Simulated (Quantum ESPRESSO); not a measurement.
# SrC2 under changes of volume

One of the cells (19.089 Å³/atom); the others are scaled copies at fixed shape and fractional positions:

```
Sr C
1.0
    -2.05715    2.05715    3.38300
     2.05715   -2.05715    3.38300
     2.05715    2.05715   -3.38300
Sr C
1 2
Direct
  0.00000 0.00000 0.00000
  0.58800 0.58800 0.00000
  0.41200 0.41200 0.00000
```

- Program: Quantum ESPRESSO 7.5
- Functional: r2SCAN
- Potentials or basis: SG15 PBE 1.2
- Cutoff: 1197 eV
- Density cutoff: 4789 eV
- k mesh: 4 × 4 × 4
- Occupations: fermi-dirac, width 0.05 eV
- Spin: no spin polarisation

| volume (Å³/atom) | energy over the lowest point (meV/atom) | pressure (GPa) | gap on the mesh (eV) | largest force (eV/Å) |
| --- | --- | --- | --- | --- |
| 17.943 | ? | ? | ? | ? |
| 18.325 | 57.50 | 9.8 | 2.28 | 7.407 |
| 18.707 | 36.83 | 7.6 | 2.31 | 6.539 |
| 19.089 | 21.17 | 5.6 | 2.33 | 5.720 |
| 19.470 | 10.08 | 3.7 | 2.35 | 4.947 |
| 19.852 | 3.14 | 2.1 | 2.38 | 4.216 |
| 20.234 | 0.00 | 0.6 | 2.40 | 3.524 |

**Question.** What does the run at 17.943 Å³/atom give?

**Answer.** Energy over the lowest point 83.65 meV/atom; pressure 12.2 GPa; gap on the mesh 2.25 eV; largest force 8.324 eV/Å.

Worked out: A Birch-Murnaghan fit of order 3 (a polynomial in V^(-2/3)) to the other rows has its minimum at 20.38 Å³/atom, just outside them, with B0 = V·E''(V) = 75 GPa and B' = 3.8 at fixed shape and positions, which overstates the stiffness. It gives 83.65 meV/atom at 17.943 Å³/atom, against the run's 83.65, and -dE/dV = 12.2 GPa, against 12.2. A straight line through the other rows of the gap, of slope 1.2 eV per unit of ln V, extrapolates to 2.26 eV, against the run's 2.25.

Energies are extrapolated to zero smearing.

Caveats: all runs use coarse meshes; the potentials were made for another functional, which shifts forces and pressure.

A mesh can miss the band edges. Spin-orbit coupling on Sr is left out.

Timing: 7 timed runs behind this (r2SCAN single point; inputs of 3 atoms) took 2.3 to 2.6 min of wall time each (median 2.4 min), on 2 MPI ranks of Intel Xeon Platinum 8259CL (Skylake/Cascade Lake). Launch command: `OMP_NUM_THREADS=1 mpirun -n 2 pw.x -nk 2 -in pw.in > pw.out`. The hosts were shared with other jobs, which can slow a run.
